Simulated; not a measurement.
**SbAs: strong compression**

The task here is to estimate one member of a computed series from the others.

Method: DFT PBE, with the methods named in each step.

### The structure to begin with

It takes space group R3m (No. 160, trigonal). The conventional cell has a = 4.065 Å, b = 4.065 Å, c = 11.150 Å, α = 90.00°, β = 90.00°, γ = 120.00°. Sb (site symmetry 3m) is surrounded by 3 As at 2.73 Å. As (site symmetry 3m) has 3 Sb at 2.73 Å as nearest neighbours.

Coordinates:

```
CELL_PARAMETERS angstrom
2.03271 1.17359 3.71659
-2.03271 1.17359 3.71659
0.00000 -2.34718 3.71659
ATOMIC_POSITIONS crystal
Sb 0.77090 0.77090 0.77090
As 0.22910 0.22910 0.22910
```

Whether this phase is the stable one at these pressures isn't tested.

Atoms are numbered in the order of the input: Sb1, As2.

The first run:

Input file input.yaml:

```yaml
crystal:
  lattice:
    - [2.0327141219, 1.1735880455, 3.7165943]
    - [-2.0327141219, 1.1735880455, 3.7165943]
    - [0.0, -2.3471760909, 3.7165943]
  atoms:
    - { symbol: Sb, position: [0.77090159, 0.77090159, 0.77090159] }
    - { symbol: As, position: [0.22910041, 0.22910041, 0.22910041] }
kpoints:
  mp_grid: { grid: [11, 11, 11] }
  band_path:
    path:
      - [0.0, 0.0, 0.0]
      - [-0.5, -0.5, -0.5]
      - [-0.5, -0.2331403558, -0.7668596442]
      - [-0.2331403558, 0.2331403558, -0.5]
      - [0.0, 0.0, -0.5]
      - [0.0, 0.0, 0.0]
      - [0.0, 0.3665701779, -0.3665701779]
      - [-0.3665701779, 0.0, -0.6334298221]
      - [-0.5, 0.0, -0.5]
    npoints: 14
scf:
  occupations: { method: fermi_dirac, width: 0.05 }
hamiltonian:
  xc: pbe
  pseudopotentials: { kind: all_electron, lapw: { basis_error: 0.001 } }
output:
  forces: true
  stress: true
  eigenvalues: true
  populations: true
```

On the command line:

```console
dft run input.yaml --threads 1 --pin off --max-ram 2048MiB --backend cpu --events-out ev --progress --plain --runs-dir out
```

Steps of the session up to this table: The reference volume, LAPW; Volume scaled by 1, norm-conserving; Volume scaled by 0.7, LAPW; Volume scaled by 0.55, LAPW; Volume scaled by 0.45, LAPW; Volume scaled by 0.45, crystal datasets.

One of the session's tables, all rows but one given; the rest of the session is left out.

```
          method  volume over the first  volume (Å³/atom)  pressure (GPa)  largest force (eV/Å)
            LAPW                      1            26.599            1.17                 0.172
            LAPW                    0.7            18.619           49.38                 3.592
            LAPW                   0.55            14.629          136.77                 7.475
            LAPW                   0.45            11.969          280.45                12.429
             PAW                      1            26.599            1.16                 0.173
             PAW                    0.7            18.619           49.40                 3.599
             PAW                   0.55            14.629          136.91                 7.494
             PAW                   0.45                 ?               ?                     ?
crystal datasets                   0.45            11.969          280.45                12.430
 norm-conserving                      1            26.599            1.18                 0.176
```

Estimate the missing values for PAW, 0.45.

As computed: volume (Å³/atom): 11.969; pressure (GPa): 280.86; largest force (eV/Å): 12.472.

To keep in mind: Warnings in the runs' records: crystal datasets made, gradients without spin orbit.

Time and hardware: 10 timed runs behind this (inputs of 2 atoms) took 8.1 to 92 s of wall time each (median 50 s), on one thread of Intel Xeon Platinum 8488C (Sapphire Rapids). The hosts were shared, and the program was a development build.
